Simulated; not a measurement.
**CsCl: equation of state**

One table from this session's results is given with a row withheld; the runs are named, their logs left out.

Method: DFT LDA, scalar-relativistic.

### The structure to begin with

It takes space group Fm-3m (No. 225, cubic). The conventional cell has a = 7.020 Å, b = 7.020 Å, c = 7.020 Å, α = 90.00°, β = 90.00°, γ = 90.00°. Cs (site symmetry m-3m) is surrounded by 6 Cl at 3.51 Å. Cl (site symmetry m-3m) has 6 Cs at 3.51 Å as nearest neighbours.

Coordinates:

```
Cs Cl
1.0
     0.00000    3.51000    3.51000
     3.51000    0.00000    3.51000
     3.51000    3.51000    0.00000
Cs Cl
1 1
Direct
  0.00000 0.00000 0.00000
  0.50000 0.50000 0.50000
```

Atoms are numbered in the order of the input: Cs1, Cl2.

Set-up of the first run:

Input file input.yaml:

```yaml
crystal:
  lattice:
    - [0.0, 3.4383472416, 3.4383472416]
    - [3.4383472416, 0.0, 3.4383472416]
    - [3.4383472416, 3.4383472416, 0.0]
  atoms:
    - { symbol: Cs, position: [0.0, 0.0, 0.0] }
    - { symbol: Cl, position: [0.5, 0.5, 0.5] }
kpoints:
  mp_grid: { grid: [6, 6, 6] }
  band_path:
    path:
      - [0.0, 0.0, 0.0]
      - [0.5, 0.0, 0.5]
      - [0.625, 0.25, 0.625]
      - [0.375, 0.375, 0.75]
      - [0.0, 0.0, 0.0]
      - [0.5, 0.5, 0.5]
      - [0.5, 0.25, 0.75]
      - [0.5, 0.0, 0.5]
    npoints: 5
scf:
  occupations: { method: fermi_dirac, width: 0.02 }
hamiltonian:
  xc: lda
  pseudopotentials: { kind: all_electron, lapw: { basis_error: 0.0005 } }
output:
  forces: true
  stress: true
  eigenvalues: true
```

Launch:

```console
dft run input.yaml --threads 1 --pin off --max-ram 3072MiB --backend cpu --events-out ev --progress --plain --runs-dir out
```

Among the steps run: Volume × 0.94, LAPW; Volume × 0.94, PAW; Volume × 0.94, crystal datasets; Volume × 0.98, LAPW; Volume × 0.98, PAW; Volume × 0.98, crystal datasets; Volume × 1.01, LAPW; Volume × 1.01, PAW; Volume × 1.01, crystal datasets; Volume × 1.04, LAPW; Volume × 1.04, PAW; Volume × 1.04, crystal datasets.

One of the session's tables, all rows but one given; the rest of the session is left out.

It belongs to the step «Fits». 

```
          method  volume (Å³/atom)  pressure (GPa)  gap on the k mesh (eV)
            LAPW            40.649               ?                       ?
            LAPW            42.379           -1.52                    4.53
            LAPW            43.676           -1.82                    4.45
            LAPW            44.973           -2.05                    4.38
             PAW            40.649           -1.02                    4.61
             PAW            42.379           -1.53                    4.53
             PAW            43.676           -1.82                    4.45
             PAW            44.973           -2.05                    4.38
crystal datasets            40.649           -1.02                    4.61
crystal datasets            42.379           -1.52                    4.53
crystal datasets            43.676           -1.82                    4.45
crystal datasets            44.973           -2.05                    4.38
```

**Question.** Estimate the row for LAPW, 40.649.

As computed: pressure (GPa): -1.01; gap on the k mesh (eV): 4.61. In the column «pressure (GPa)» it is the highest.

Caveats from the session: Warnings in the runs' records: gradients without spin orbit, crystal datasets made.

Cost: 12 timed runs behind this (inputs of 2 atoms) took 2.3 to 4.1 s of wall time each (median 3 s), on one thread of Intel Xeon Platinum 8488C (Sapphire Rapids). The hosts were shared, and the program was a development build.
